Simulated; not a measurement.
Crystal: HgS.

```
Hg S
1.0
     0.00000    2.92585    2.92585
     2.92585    0.00000    2.92585
     2.92585    2.92585    0.00000
Hg S
1 1
Direct
  0.00000 0.00000 0.00000
  0.75000 0.75000 0.75000
```

Measurements of this composition are mostly on another form, of space group No. 152.

Program: an electronic-structure code. Alike in all runs: cell as given.

Order these runs on this cell by their pressure, lowest first.
A. level B3LYP+D3(BJ); potentials or basis built-in PAW earlier set; spin off; k mesh 4 × 4 × 4; cutoff (eV) 690; smearing methfessel-paxton 0.1 eV; other keys hamiltonian.xc = b3lyp; mesh quality coarse
B. level PBE; potentials or basis built-in PAW; spin off; k mesh 8 × 8 × 8; cutoff (eV) 420; smearing fermi-dirac 0.05 eV; mesh quality not flagged
C. level BPBE+D3(BJ); potentials or basis PseudoDojo standard (PBE files); spin SOC, no magnetisation; k mesh 8 × 8 × 8; cutoff (eV) 898; smearing cold 0.025 eV; points for each segment of the path 14; mesh quality not flagged
D. level rPW86-PBE; potentials or basis built-in PAW; spin SOC, no magnetisation; k mesh 8 × 8 × 8; cutoff (eV) 420; smearing fermi-dirac 0.01 eV; mesh quality not flagged

C (-1.7 GPa), A (1.7 GPa), B (4.3 GPa), D (6.9 GPa).

Caveats: some runs use coarse meshes; the PAW data sets come from PBE, with cores solved anew for the run's functional, which leaves a small shift of forces and pressure (some runs); the potentials were made for another functional, which shifts forces and pressure (some runs); the dispersion damping was fitted for another functional or another form of the correction (some runs); the thresholds are loose for stress (some runs).

Cost: 4 timed runs behind this (inputs of 2 atoms) took 2.2 s to 2.5 min of wall time each, on one thread of Arm Neoverse V2 or Intel Xeon at 2.3 GHz. Of these: PBE single point, 2.2 s; BPBE+D3(BJ) band structure with spin-orbit coupling, 2.5 min. Launch command of the longest: `dft run input.yaml --threads 1 --pin off --max-ram 2560MiB --backend cpu --events-out ev --progress --plain --runs-dir out`. The times give a sense of scale, and aren't a controlled comparison. The hosts were shared, and the program was a development build.
